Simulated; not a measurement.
Crystal: HgS.

```
Hg S
1.0
     0.00000    2.79076    2.79076
     2.79076    0.00000    2.79076
     2.79076    2.79076    0.00000
Hg S
1 1
Direct
  0.00000 0.00000 0.00000
  0.50000 0.50000 0.50000
```

Measurements of this composition are mostly on another form, of space group No. 152.

Program: an electronic-structure code. Alike in all runs: task band structure; potentials or basis built-in PAW; cell as given; smearing fermi-dirac 0.05 eV. Hardware: 2 threads of Arm Neoverse V2 (shared host).

Q: Order these runs on this cell by their wall time, lowest first.
A. level r2SCAN; spin SOC, no magnetisation; k mesh 6 × 6 × 6; cutoff (eV) 500
B. level r2SCAN; spin off; k mesh 8 × 8 × 8; cutoff (eV) 500
C. level BLYP; spin off; k mesh 8 × 8 × 8; cutoff (eV) 420

A: C (1.7 s), B (4.2 s), A (25 s).

Runs at the PBE level aren't shown here.
